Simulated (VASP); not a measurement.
Runs of VASP 6.6.1 on InTe. Symmetry: Fm-3m, No. 225, cubic system. The conventional cell has a = 6.240 Å, b = 6.240 Å, c = 6.240 Å, α = 90.00°, β = 90.00°, γ = 90.00°. In (site symmetry m-3m) is surrounded by 6 Te at 3.12 Å. Te (site symmetry m-3m) has 6 In at 3.12 Å as nearest neighbours. The cell comes from a database or a generator and needn't be the stable form of this composition.

```tsv
task	cell	gap on the mesh (eV)	pressure (GPa)
single point	volume scaled by 1.04	none	(a)
single point	as given	none	0.0
electric field gradients	volume scaled by 1.02, PAW files	none	-0.9
electric field gradients	as given	none	0.0
```

Alike in all rows: level r2SCAN; potentials or basis VASP PAW PBE potentials, release 64 (In_d, Te); no spin polarisation; k mesh 9 × 9 × 9; cutoff (eV) 520; smearing fermi-dirac 0.08 eV.

Estimate the missing entries.

(a) -1.7.

Caveats: the PAW data sets were made with another functional, which shifts forces and pressure a little.

A k mesh can miss the band edges, and the runs leave out spin-orbit coupling on In, Te.

A gap of «none» marks a metal or a gap under the smearing width.

Time and hardware: 4 timed runs behind this (inputs of 2 atoms) took 69 s to 1.7 min of wall time each, on one MPI rank of Intel Xeon Platinum 8559C (Emerald Rapids). Launch command: `mpirun -np 1 vasp_std > vasp.out`. The hosts were shared, so the times are rough.
